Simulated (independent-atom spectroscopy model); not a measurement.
**MgTi₂O₄: calculated X-ray and electron spectroscopy data**

Density 4.02 g/cm³ (from a cell in the Crystallography Open Database); formula mass 184 g/mol; mass fractions Mg 13.2 %, Ti 52.0 %, O 34.8 %.

**Photoelectron survey.** Peak areas are calculated for a homogeneous solid (computed cross sections, dipole angular factors, TPP-2M paths, tabulated binding energies of the elements, no chemical shifts). The TPP-2M gap parameter is set to 0, which shortens the paths if the solid is an insulator. At this photon energy non-dipole terms are ignored and TPP-2M is extrapolated. Listed are full shells bound by more than 14 eV, with kinetic energy above 150 eV and area above 1 % of the strongest (a doublet is listed only if both partners pass the cuts on binding and kinetic energy, and then whole if its stronger partner passes 1 %); Auger lines and the 2s levels of N, O and F are left out, and shallow levels are bands in real solids.

Conditions: photon energy 5414.7 eV, 60° between source and analyser.

Peaks as binding energy (eV) (assignment, relative intensity): 32.6 (Ti 3p, 3.5), 58.7 (Ti 3s, 6.3), 88.6 (Mg 2s, 2.3), 453.8 (Ti 2p3/2, 18.2), 460.2 (Ti 2p1/2, 9.6), 532.0 (O 1s, 29.8), 560.9 (Ti 2s, 42.4), 1303.0 (Mg 1s, 32.9), 4966.0 (Ti 1s, 100.0).

**Core-loss edges.** Simulated for a thin specimen: atoms × partial cross section (first Born approximation, Dirac-Hartree-Slater continuum), single scattering, no white lines or giant resonances. Listed are K, p, d and f edges from 35 to 3200 eV; where a pair is split by more than 0.35 of the window only the lower edge is given, and overlap of windows is ignored.

Conditions: 80 keV beam, collection semi-angle 50 mrad, window 100 eV.

```csv
edge (eV),assignment,relative intensity,cross section (b)
49,"Mg L2,3",100.0,353000
454,"Ti L2,3",8.2,14500
532,O K,3.6,3210
1303,Mg K,0.12,433
```

**Photon attenuation.** Calculated by the mixture rule from the Elam, Ravel and Sieber tables (narrow beam).

```
hν (keV)  μ/ρ (cm²/g)  half-value layer (mm)  photo (%)  coherent (%)  incoherent (%)
    3.38        240.9                0.00716       99.2           0.7             0.0
       5        393.4                0.00438       99.7           0.3             0.0
      10        62.44                 0.0276       98.8           1.0             0.2
   17.48        13.07                  0.132       96.5           2.5             1.0
    24.1        5.252                  0.328       93.5           3.9             2.7
    25.9        4.286                  0.402       92.5           4.2             3.3
      40        1.306                   1.32       81.8           7.0            11.3
   59.54       0.5069                   3.40       62.0           9.2            28.8
     100       0.2178                   7.92       28.7           8.5            62.8
     511      0.08358                   20.6        0.6           0.9            98.5
```

**Electron-excited X-ray lines.** Simulated for a thin foil from relativistic binary-encounter-Bethe cross sections with tabulated yields, Coster-Kronig feeding and branching; no absorption or detector response. Only a fixed set of main lines is modelled (Kα, Kβ; from Sc Lℓ, Lη, Lα, Lβ1-4,6,15, Lγ1-3; from Gd Mα and Mβ, which are rough), and Siegbahn partners within 80 eV are merged at their weighted mean. Lines under 0.5 % are left out.

Conditions: 80 keV beam, spectrum up to 10 keV.

Peaks as energy (keV) (assignment, relative intensity): 0.395 (Ti Lℓ, 9.1), 0.401 (Ti Lη, 3.2), 0.452 (Ti Lα1,2, 22.2), 0.458 (Ti Lβ1, 8.2), 0.525 (O Kα1,2, 100.0), 0.529 (Ti Lβ3,4, 3.0), 1.254 (Mg Kα1,2, 36.2), 4.509 (Ti Kα1,2, 88.0), 4.932 (Ti Kβ1,3, 11.4).
